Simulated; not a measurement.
Level of theory: DFT PBE, scalar-relativistic, plane waves, PAW. All cells share a 420 eV cutoff and Γ-centred k meshes spaced at most about 0.3 Å⁻¹ (about 0.25 or finer for metals, 2π included). No spin polarisation.

All energies are static (0 K, no zero-point motion).

Question: Order these relaxed structures of Y2Al3Si2 by energy, lowest first, with the energy over the lowest of them.
A.

```cif
data_structure
_symmetry_space_group_name_H-M 'Amm2'
_symmetry_Int_Tables_number 38
_cell_length_a 4.4359
_cell_length_b 5.9937
_cell_length_c 10.9184
_cell_angle_alpha 90.000
_cell_angle_beta 90.000
_cell_angle_gamma 90.000
_cell_volume 290.29
loop_
_atom_site_label
_atom_site_type_symbol
_atom_site_symmetry_multiplicity
_atom_site_Wyckoff_symbol
_atom_site_fract_x
_atom_site_fract_y
_atom_site_fract_z
_atom_site_occupancy
Y1 Y 2 a 0.00000 0.50000 0.05237 1
Y2 Y 2 b 0.50000 0.00000 0.19545 1
Al1 Al 2 a 0.00000 0.00000 0.00722 1
Al2 Al 4 e 0.50000 0.73272 0.43284 1
Si1 Si 4 d 0.00000 0.70635 0.30027 1
```

B.

```cif
data_structure
_symmetry_space_group_name_H-M 'P1'
_symmetry_Int_Tables_number 1
_cell_length_a 5.1584
_cell_length_b 5.5215
_cell_length_c 5.8797
_cell_angle_alpha 89.472
_cell_angle_beta 70.741
_cell_angle_gamma 66.326
_cell_volume 143.31
loop_
_atom_site_label
_atom_site_type_symbol
_atom_site_symmetry_multiplicity
_atom_site_Wyckoff_symbol
_atom_site_fract_x
_atom_site_fract_y
_atom_site_fract_z
_atom_site_occupancy
Y1 Y 1 a 0.90403 0.14645 0.00350 1
Y2 Y 1 a 0.23602 0.71068 0.42920 1
Al1 Al 1 a 0.50438 0.11581 0.55665 1
Al2 Al 1 a 0.62566 0.75985 0.87091 1
Al3 Al 1 a 0.91425 0.32420 0.50295 1
Si1 Si 1 a 0.82395 0.67779 0.22433 1
Si2 Si 1 a 0.31022 0.50922 0.90644 1
```

C.

```cif
data_structure
_symmetry_space_group_name_H-M 'Amm2'
_symmetry_Int_Tables_number 38
_cell_length_a 4.5042
_cell_length_b 7.9013
_cell_length_c 8.2119
_cell_angle_alpha 90.000
_cell_angle_beta 90.000
_cell_angle_gamma 90.000
_cell_volume 292.26
loop_
_atom_site_label
_atom_site_type_symbol
_atom_site_symmetry_multiplicity
_atom_site_Wyckoff_symbol
_atom_site_fract_x
_atom_site_fract_y
_atom_site_fract_z
_atom_site_occupancy
Y1 Y 4 d 0.00000 0.27275 0.87069 1
Al1 Al 4 e 0.50000 0.73482 0.12047 1
Al2 Al 2 b 0.50000 0.50000 0.38573 1
Si1 Si 2 a 0.00000 0.50000 0.14848 1
Si2 Si 2 b 0.50000 0.50000 0.83785 1
```

D.

```cif
data_structure
_symmetry_space_group_name_H-M 'C2/m'
_symmetry_Int_Tables_number 12
_cell_length_a 10.1988
_cell_length_b 4.0495
_cell_length_c 6.6258
_cell_angle_alpha 90.000
_cell_angle_beta 101.063
_cell_angle_gamma 90.000
_cell_volume 268.56
loop_
_atom_site_label
_atom_site_type_symbol
_atom_site_symmetry_multiplicity
_atom_site_Wyckoff_symbol
_atom_site_fract_x
_atom_site_fract_y
_atom_site_fract_z
_atom_site_occupancy
Y1 Y 4 i 0.61993 0.00000 0.32238 1
Al1 Al 4 i 0.80582 0.50000 0.13317 1
Al2 Al 2 a 0.00000 0.00000 0.00000 1
Si1 Si 4 i 0.59259 0.50000 0.64052 1
```

Answer: D (0 meV/atom), A (163 meV/atom), B (213 meV/atom), C (261 meV/atom). Forms: D C2/m; A Amm2; B P1; C Amm2. Counting Al or Y atoms around Si (for each partner element, those within 1.25 times its shortest distance or 1.15 times the sum of covalent radii, where it is the nearest in units of that sum or under 1.3; a plus sign parts groups by distance over the sum of covalent radii; a slash parts the counts of unlike sites): D has Si 8; A has Si 7; B has Si 7/7+1; C has Si 4+4/4+6. D holds Si–Si pairs (shortest 2.38 Å); A holds Si–Si pairs (shortest 2.47 Å); B holds Si–Si pairs (shortest 2.39 Å) (bonds between like non-metal atoms; other contacts aren't counted). Origin: A, B and C, invented; D, reached from a measured cell (COD), among other starts.

Cells relaxed within their symmetry can be saddle points. Some candidate types were left out of the draw beforehand, so a known form may be missing.
